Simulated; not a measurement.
The system is LaN.

```xyz
4
Lattice="4.4585 0.0000 0.0000 0.0000 4.4585 0.0000 0.0000 0.0000 3.7561" Properties=species:S:1:pos:R:3 pbc="T T T"
La    0.0000    2.2292    2.7739
La    2.2292    0.0000    0.9822
N     0.0000    0.0000    0.0000
N     2.2292    2.2292    0.0000
```

The cell comes from a database or a generator and needn't be the stable form of this composition.

Base run:

- Program: an electronic-structure code
- Functional: PBE0
- Potentials or basis: built-in PAW
- Cutoff: 420 eV (not typed: the program's choice for these potentials)
- k mesh: 4 × 4 × 6
- Occupations: fermi-dirac, width 0.05 eV
- Spin: no spin polarisation

Its results: band gap on the k mesh 3.14 eV, indirect (least direct gap 3.48 eV); pressure -1.9 GPa; largest force 0.186 eV/Å.

Task: The run is repeated on the same cell with these changes: functional from PBE0 to HSE06. What comes out?

Result: Band gap on the k mesh 2.44 eV, indirect (least direct gap 2.78 eV); pressure -2.0 GPa; largest force 0.206 eV/Å.

Caveats: the magnetic or orbital state may not be the lowest; spin-orbit coupling is left out, which moves the levels of the heavy elements; the PAW data sets come from PBE, with cores solved anew for the run's functional, which leaves a small shift of forces and pressure; the thresholds are loose for stress.

Wall-clock times with 4 atoms in the input: PBE0 band structure, 59 s; HSE06 band structure, 81 s. They ran on one NVIDIA H100 GPU, with 2 threads of AMD EPYC 7R13 (Zen 3). Each time covers all that its run computed. The hosts were shared with other jobs. The program was a development build.
